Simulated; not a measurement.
CuPd:

```xyz
2
Lattice="1.5173 -2.1970 0.0000 1.5173 2.1970 0.0000 0.0000 0.0000 4.1880" Properties=species:S:1:pos:R:3 pbc="T T T"
Pd    1.5173    0.0000    2.0940
Cu    0.0000    0.0000    0.0000
```

The cell comes from a database or a generator and needn't be the stable form of this composition.

A run of the program on this cell left the log below. Logs are shortened: lines on timing, memory, paths and dates and some standing lists are left out, and cuts for length are marked.

```text
Warning: RAYON_NUM_THREADS=2 ignored (pool sized by the plan → 2); use --threads N
scf.n_extra_bands = 6 over 37 filled bands (N_el = 37.0): the run solves 43 bands
Engine: dft, aarch64-unknown-linux-gnu
Pseudopotentials: kind: paw_fr
Pseudopotential: Pd, paw_fr, valence charge 18, recommended cutoff 420 eV (normal), Pd.paw#standard-fr
Pseudopotential: Cu, paw_fr, valence charge 19, recommended cutoff 420 eV (normal), Cu.paw#standard-fr
Functional definition: PBEsol
  exchange = pbesol_x
  correlation = pbesol_c
non-collinear run that drives no moment, with spin-orbit: no starting moment large enough to seed its density (crystal.atoms[].spin), no starting occupations that ask for one, no magnetisation constraint and no magnetic field, so the semilocal B_xc is pinned to zero
Crystal: 2 atoms, lattice volume = 27.922 Å³
Basis set: ecut = 420 eV, 543 PW (Γ), exchange–correlation on 36×36×60 points (8 copies of the dense FFT grid, shifted against one another)
Bands: 43, of which v1, the nominal top of the filled ones, is band 37 counted from 1 (36 counted from 0)
Symmetry: 8 space group operations + 8 with time reversal
Magnetic group: BNS 65.482 (UNI 580), of the structure as read, at distance tolerance 3.0e-5 Å
k-points: 144 of 847
Projection manifold: j_resolved (fully-relativistic pseudo-atomic orbitals)
Non-local potential: Pd, projectors of the file, l = 0: 2, l = 1: 4, l = 2: 4, l = 3: 2
Non-local potential: Cu, projectors of the file, l = 0: 3, l = 1: 4, l = 2: 6, l = 3: 2
PAW form: soft (Blöchl's): semilocal exchange-correlation on the pseudo side does not see the compensation charge
[... 25 lines left out ...]
  site 1: m = (+0.0000, +0.0000, +0.0000) μB, |m| = 0.0000 μB  (R = 1.07 Å)
Free energy (F): -13497.799268 eV
Harris-Foulkes:  -13497.799268 eV  (|F-HF|=8.00e-10)
Internal energy: -13497.789100 eV  (E = F + TS)
E sigma→0 (E₀):  -13497.794184 eV
Entropy (-TS):   -0.010168 eV (-5.084 meV/atom)
Fermi energy:    16.939878 eV
--- Per-component energies (eV) ---
  E_band       = -526.051338
  E_kinetic    = 812.977630
  E_local      = -6037.899130  (includes V_loc(G=0)·N_el)
  E_nonlocal   = 612.609369
  E_hartree    = 2597.885917
  E_xc         = -255.638081
  E_vxc        = -325.135498  (∫ρ·V_xc dr)
  E_paw        = -5315.888924  (= ΣΔE_a)
  E_vpaw       = -784.379094  (= ΣTr[D̂ρ^β])
  E_aug_tail   = 0.000465  (compensation charges beyond the density's cutoff)
  E_ewald      = -5912.348195
  E_core_change = 0.511849  (= ΣΔE_core)
  E_smearing   = -0.010168  (= −TS)
  E_closure    = -0.000000  (closes the sum)
  Σ components = -13497.799268   (vs F -13497.799268, Δ=0.00e0)
--- Forces (eV/Å), atoms counted from 1 ---
  atom   1  Pd    -0.00000000     0.00000000     0.00000000
  atom   2  Cu     0.00000000     0.00000000     0.00000000
  max |Σ_I F_I| component: 3.88e-26 eV/Å
--- Stress (GPa, compression-positive) ---
       -8.391146       0.000000      -0.000000
        0.000000      -8.823013       0.000000
       -0.000000       0.000000      -8.081599
  P = ⅓ Tr σ = -8.4319 GPa (-84.319 kbar)
--- Band table (eV; the first three rows and the last of 144) ---
  k-point 0: bands = ["-94.5220", "-94.5220", "-66.9157", "-66.9157", "-53.8042", "-53.8042", "-51.2215", "-51.2215", "-51.1885", "-51.1885", "-35.6854", "-35.6854", "-31.2175", "-31.2175", "-31.1141", "-31.1141", "9.2250", "9.2250", "12.1807", "12.1807", "13.2941", "13.2941", "14.2421", "14.2421", "14.4377", "14.4377", "14.7308", "14.7308", "15.4915", "15.4915", "15.5481", "15.5481", "15.9728", "15.9728", "16.2772", "16.2772", "16.9789", "16.9789", "17.9707", "17.9707", "23.6771", "23.6771", "32.2986"]
  k-point 1: bands = ["-94.5220", "-94.5220", "-66.9157", "-66.9157", "-53.8042", "-53.8042", "-51.2214", "-51.2214", "-51.1885", "-51.1885", "-35.6855", "-35.6855", "-31.2179", "-31.2179", "-31.1141", "-31.1141", "9.4262", "9.4262", "12.1909", "12.1909", "13.3235", "13.3235", "14.3337", "14.3337", "14.4589", "14.4589", "14.7029", "14.7029", "15.4616", "15.4616", "15.5338", "15.5338", "15.9115", "15.9115", "16.2602", "16.2602", "16.8136", "16.8136", "17.1155", "17.1155", "24.8737", "24.8737", "32.5260"]
  k-point 2: bands = ["-94.5220", "-94.5220", "-66.9157", "-66.9157", "-53.8042", "-53.8042", "-51.2213", "-51.2213", "-51.1885", "-51.1885", "-35.6858", "-35.6858", "-31.2187", "-31.2187", "-31.1142", "-31.1142", "10.0059", "10.0059", "12.1347", "12.1347", "13.3960", "13.3960", "14.4560", "14.4560", "14.5352", "14.5352", "14.7371", "14.7371", "15.3331", "15.3331", "15.4978", "15.4978", "15.6676", "15.6676", "15.7849", "15.7849", "16.2335", "16.2335", "16.4342", "16.4342", "27.3700", "27.3700", "33.1800"]
  k-point 143: bands = ["-94.5172", "-94.5172", "-66.8618", "-66.8618", "-53.8204", "-53.8204", "-51.2285", "-51.2285", "-51.2199", "-51.2199", "-35.8171", "-35.8171", "-31.4220", "-31.4220", "-31.2511", "-31.2511", "12.3119", "12.3119", "12.8445", "12.8445", "13.7737", "13.7737", "14.2022", "14.2022", "14.4293", "14.4293", "15.1056", "15.1056", "15.2352", "15.2352", "15.6574", "15.6574", "15.9380", "15.9380", "17.3642", "17.3642", "19.9891", "19.9891", "21.2709", "21.2709", "22.9678", "22.9678", "25.5434"]
```

Q: Write the input and the command behind it.

A: Band structure with PBEsol, spin-orbit coupling, no magnetisation. The files as run (others can give the same):

input.yaml
```yaml
crystal:
  lattice:
    - [1.517327, -2.19697, 0.0]
    - [1.517327, 2.19697, 0.0]
    - [0.0, 0.0, 4.187999]
  atoms:
    - { symbol: Pd, position: [0.5, 0.5, 0.5] }
    - { symbol: Cu, position: [0.0, 0.0, 0.0] }
hamiltonian:
  xc: pbesol
  pseudopotentials: { kind: paw_fr }
magnetization:
  noncollinear: true
  spin_orbit: true
kpoints:
  mp_grid: { grid: [11, 11, 7] }
  band_path:
    path:
      - [[0.0, 0.0, 0.0], [0.3692477319, 0.3692477319, 0.0], [0.0, 0.5, 0.0], [0.0, 0.5, 0.5], [0.3692477319, 0.3692477319, 0.5], [0.0, 0.0, 0.5], [0.0, 0.0, 0.0], [-0.5, 0.5, 0.0], [-0.3692477319, 0.6307522681, 0.0], [-0.3692477319, 0.6307522681, 0.5], [-0.5, 0.5, 0.5], [-0.5, 0.5, 0.0]]
      - [[0.0, 0.0, 0.5], [-0.5, 0.5, 0.5]]
    npoints: 14
scf:
  occupations: { method: fermi_dirac, width: 0.05 }
  n_extra_bands: 6
output:
  forces: true
  stress: true
  eigenvalues: true
  fatbands: false
```

Potentials or basis: built-in PAW.
Launch:
```sh
$ dft run input.yaml --threads 2 --pin off --max-ram 5632MiB --backend cpu --events-out ev --progress --plain --runs-dir out
```

Caveat: the PAW data sets come from PBE, with cores solved anew for the run's functional, which leaves a small shift of forces and pressure.

Timing: a run of the PBEsol band structure with spin-orbit coupling behind this (2 atoms in its input) took 52 s of wall time on 2 threads of Arm Neoverse V1, with a peak memory of 0.62 GiB. The host was shared, and the program was a development build.
